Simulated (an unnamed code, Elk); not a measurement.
# Density of states of MgF₂

```yaml
crystal:
  lattice:
    - [4.62130, 0.00000, 0.00000]
    - [0.00000, 4.62130, 0.00000]
    - [0.00000, 0.00000, 3.01590]
  atoms:
    - { symbol: Mg, position: [0.00000, 0.00000, 0.00000] }
    - { symbol: Mg, position: [0.50000, 0.50000, 0.50000] }
    - { symbol: F, position: [0.30280, 0.30280, 0.00000] }
    - { symbol: F, position: [0.19720, 0.80280, 0.50000] }
    - { symbol: F, position: [0.69720, 0.69720, 0.00000] }
    - { symbol: F, position: [0.80280, 0.19720, 0.50000] }
```

The cell comes from COD entry 9007534, which wasn't checked; take it as a given geometry.

Level of theory: DFT, PBE, all-electron APW+lo, Dirac cores, scalar-relativistic bands (Elk 11.2.3 with local patches).

Numerical set-up: a Γ-centred 5×5×7 k mesh, Fermi–Dirac smearing of 0.0272 eV, R·Kmax = 7.5 on the mean sphere radius, lmax = 10, no spin polarisation; local orbitals for empty d or f shells were added to the species files; the unnamed code's LAPW agrees with Elk's plain run of this crystal within 0.15 eV in the gap (where the two part, Elk's levels and gaps are left out).

States per eV and cell, averaged over 0.4 eV, from -4.4 to 0.4 eV, with energies (bin centres) from the valence-band top; empty bins are left out. The partial columns, the largest 3 alone, are parts inside the muffin-tin spheres by angular momentum, or the part between the spheres (interstitial), summed over atoms of an element.

| E (eV) | total | F p | interstitial | Mg p |
| --- | --- | --- | --- | --- |
| -4.3 | 0.04 | 0.02 | 0.01 | 0.00 |
| -4.0 | 0.75 | 0.50 | 0.22 | 0.01 |
| -3.6 | 3.62 | 2.42 | 1.02 | 0.04 |
| -3.2 | 4.37 | 2.98 | 1.21 | 0.06 |
| -2.8 | 4.97 | 3.45 | 1.37 | 0.07 |
| -2.4 | 5.45 | 3.87 | 1.43 | 0.06 |
| -2.0 | 6.33 | 4.73 | 1.45 | 0.08 |
| -1.6 | 8.53 | 6.71 | 1.65 | 0.09 |
| -1.3 | 9.91 | 8.02 | 1.74 | 0.06 |
| -0.9 | 8.58 | 7.07 | 1.44 | 0.02 |
| -0.5 | 8.17 | 6.83 | 1.31 | 0.01 |
| -0.1 | 1.51 | 1.28 | 0.23 | 0.00 |
| 0.3 | 0.02 | 0.01 | 0.00 | 0.00 |

Question: Which of the resolved shells contributes most in the top eV of the valence band?

Answer: F p, with 83 % of all states there; Mg d follows with 0 %.

Wall times with 6 atoms in the input: unnamed code, 16 s on 2 threads of Intel Xeon 6975P-C (Granite Rapids). Time covers all that its run computed. The hosts were shared, and the unnamed code was a development build.
